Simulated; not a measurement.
HfIr3 (Pm-3m)

Method: DFT PBE, scalar-relativistic, plane waves, PAW.

Plane waves to 420 eV, a k mesh through Γ of 10×10×10 on the computed 4-atom cell and Gaussian smearing (0.10 eV); no spin polarisation.

The structure is relaxed at this level of theory with its symmetry kept. Whether it is the stable form of this composition wasn't checked.

```cif
data_structure
_symmetry_space_group_name_H-M 'P 1'
_symmetry_Int_Tables_number 1
_cell_length_a 3.9678
_cell_length_b 3.9678
_cell_length_c 3.9678
_cell_angle_alpha 90.000
_cell_angle_beta 90.000
_cell_angle_gamma 90.000
_cell_volume 62.47
loop_
_atom_site_label
_atom_site_type_symbol
_atom_site_fract_x
_atom_site_fract_y
_atom_site_fract_z
_atom_site_occupancy
Hf1 Hf 0.00000 0.00000 0.00000 1
Ir1 Ir 0.00000 0.50000 0.50000 1
Ir2 Ir 0.50000 0.00000 0.50000 1
Ir3 Ir 0.50000 0.50000 0.00000 1
```

Q: Formation energy from the elements' standard states (uncorrected)?

A: -0.768 eV/atom.

Q: Density of states at the Fermi level?

A: 3.12 states/eV per cell.

Q: Löwdin character within 0.5 eV of the Fermi level?

A: Ir 5d 74 %, Hf 5d 12 %, unprojected 6 %.

Q: Bader charges (e)?

A: Hf (1 in the cell) 1.79, Ir (3 in the cell) -0.60.

Spin-orbit coupling is left out, which matters for the bands of heavy elements.

Time and hardware: 3 timed runs behind this needed 8.1 to 46 s of wall time each, on 1 to 2 threads of Intel Xeon Platinum 8488C (Sapphire Rapids), where recorded. Among them: PBE single point, 46 s on one thread. Some hosts were shared with other jobs. The program was a development build.
